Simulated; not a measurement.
GaAs: energy above lowest point against volume scale

All results are calculated. Free energy against uniform scaling of the volume at fixed shape and fractions; periodic cell, basis, potentials, k mesh and filling as listed.

The cell before it is scaled or strained (space group Pmm2, No. 25):
```
CELL_PARAMETERS angstrom
2.67510 0.00000 0.00000
0.00000 5.26950 0.00000
0.00000 0.00000 2.82210
ATOMIC_POSITIONS crystal
Ga 0.00000 0.50000 0.64939
As 0.00000 0.00000 0.00061
```

Settings of every row: functional PBE; dispersion none; potentials all-electron LAPW; k mesh 8x4x8; k shift 0x0x0; occupations fermi dirac; smearing width 0.02 eV; spin none; basis error target 0.0005 eV/atom; SCF threshold exponent -9.

Limits: coarse k mesh, up to 40 meV an atom off; the cell comes from a prototype or a list of computed structures and needn't be the stable phase.

| row | volume scale | V (Å³/atom) | energy above lowest point (meV/atom) |
| --- | --- | --- | --- |
| 1 | 0.94 | 18.697 | 10.5 |
| 2 | 0.97 | 19.294 | 1.4 |
| 3 | 1 | 19.891 | 0 |
| 4 | 1.03 | 20.488 | ? |
| 5 | 1.06 | 21.084 | 15 |

Question: what energy above lowest point should row 4 give?

Worked fit of energy above lowest point. Take u = (V_r/V)^(2/3) − 1 with V_r = 19.593 Å³ an atom, which is twice the finite (Eulerian) strain; such expansions in the strain, on which the Birch-Murnaghan equation of state is built, carry the rest volume and the bulk modulus. The shown rows have u = 0.0317, 0.0103, -0.01001, -0.04772. Least squares give energy above lowest point = −0.15 + 74.4 × u + 8218 × u² meV/atom; a straight line predicts inner rows, each left out in turn, worse (root mean square 8.1 against 0.18 meV/atom). The rows lie off it by 0.0, -0.1, 0.1, 0.0. Its lowest point lies at u = -0.0045, or V = 19.73 Å³ an atom, and the curvature there gives the bulk modulus at fixed shape and fractions, B = (4/9)(1 + u)² E″(u)/V = 58.8 GPa. Letting shape and atoms relax would as a rule lower it, by much in layered, chain or molecular crystals. The withheld row has u = -0.02934, so the fit gives −0.15 + 74.4 × (-0.02934) + 8218 × (-0.02934)² = 4.7 meV/atom.

The calculation gave 4.8 meV/atom. The fit lies 0.1 meV/atom (2.1 % of the value, 0.67 % of the column's range) below it, one unit of the last digit.

Run times: 5 timed runs behind this (inputs of 2 atoms) took 33 to 36 s of wall time each (median 34 s), on one thread of Arm Neoverse V2. The hosts were shared, and the program was a development build.
